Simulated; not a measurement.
The cell is BaCO3 (R3m) from a database of computed structures; cell and atoms were relaxed with r2SCAN. Space group R3m (No. 160), trigonal; conventional cell a = 5.355 Å, c = 9.051 Å, 14.98 Å³ an atom. Ba is surrounded by 9 O at 2.74–2.85 Å; C is surrounded by 3 O at 1.29 Å; O is surrounded by 1 C at 1.29 Å and 3 Ba at 2.74–2.85 Å.

```
Ba C O
1.0
     2.67743    1.54582    3.01708
    -2.67743    1.54582    3.01708
     0.00000   -3.09163    3.01708
Ba C O
1 1 3
Direct
  0.02604 0.02604 0.02604
  0.46758 0.46758 0.46758
  0.18695 0.60372 0.60372
  0.60372 0.18695 0.60372
  0.60372 0.60372 0.18695
```

4 runs of the program on this cell differ in the functional (and in the settings that go with it). Levels are in eV from each run's valence top; v1 is the last filled band, c1 the first empty one.

Run A, mean stress -4.3 GPa (compression positive):
```
point     v5     v3     v1    c1    c2    c3
    Γ  -2.01  -1.50  -0.20  4.44  4.91  5.71
    T  -1.80  -1.28   0.00  5.54  5.88  7.28
   H₂  -1.96  -1.41  -0.23  5.50  5.65  7.18
    L  -2.38  -1.49  -0.76  5.24  5.63  6.60
   S₀  -2.20  -1.57  -0.46  5.24  5.52  7.02
    F  -2.18  -1.65  -0.37  5.15  5.54  7.07
```

Run B, mean stress -2.2 GPa (compression positive):
```
point     v5     v3     v1    c1    c2     c3
    Γ  -1.83  -1.46  -0.20  8.19  8.77   9.41
    T  -1.77  -1.05   0.00  9.42  9.88  11.05
   H₂  -1.92  -1.21  -0.23  9.24  9.70  11.03
    L  -2.39  -1.27  -0.75  8.96  9.65  10.34
   S₀  -2.17  -1.41  -0.45  8.98  9.42  10.97
    F  -2.15  -1.47  -0.38  8.91  9.41  11.07
```

Run C, mean stress +2.9 GPa (compression positive):
```
point     v5     v3     v1    c1    c2    c3
    Γ  -1.96  -1.47  -0.19  4.75  5.11  5.87
    T  -1.76  -1.25   0.00  5.72  6.05  7.40
   H₂  -1.91  -1.38  -0.23  5.73  5.78  7.33
    L  -2.31  -1.45  -0.74  5.43  5.81  6.74
   S₀  -2.14  -1.53  -0.44  5.45  5.66  7.16
    F  -2.12  -1.61  -0.36  5.35  5.70  7.22
```

Run D, mean stress 0.0 GPa (compression positive):
```
point     v5     v3     v1    c1    c2    c3
    Γ  -1.95  -1.46  -0.19  5.29  5.69  6.46
    T  -1.75  -1.23   0.00  6.36  6.66  8.06
   H₂  -1.90  -1.36  -0.22  6.24  6.49  8.00
    L  -2.29  -1.43  -0.72  5.97  6.46  7.33
   S₀  -2.12  -1.52  -0.44  6.00  6.30  7.82
    F  -2.11  -1.60  -0.36  5.92  6.32  7.89
```

Problem. Match the runs to LDA, PBE, r2SCAN, DDH-PBE0.

Solution. A is LDA, B is DDH-PBE0, C is PBE, D is r2SCAN. In order of the gap: LDA 4.36, PBE 4.64, r2SCAN 5.20, DDH-PBE0 8.15 eV. The stress vanishes for r2SCAN, which relaxed the cell.

Spin-unpolarised throughout; all numbers are computed.

Spin-orbit coupling is left out.

The program warns that its thresholds are loose for a hybrid's stress.

The meshes of the hybrids are coarse, so their gaps aren't converged to the digits shown.

Run times: 7 timed runs behind this (inputs of 5 atoms) took 2.2 to 58 s of wall time each (median 18 s), on 4 threads of Arm Neoverse V1. For example: LDA single point, 2.2 s; PBE band structure, 3.3 s; r2SCAN single point, 4.5 s; PBE relaxation, 23 s; r2SCAN relaxation, 26 s. Launch command: `dft run input.yaml --threads 4 --pin off --max-ram 5529MiB --backend cpu --events-out ev --progress --plain --runs-dir out`. This isn't a like-for-like benchmark. The hosts were shared, so the times are rough. The program was a development build.
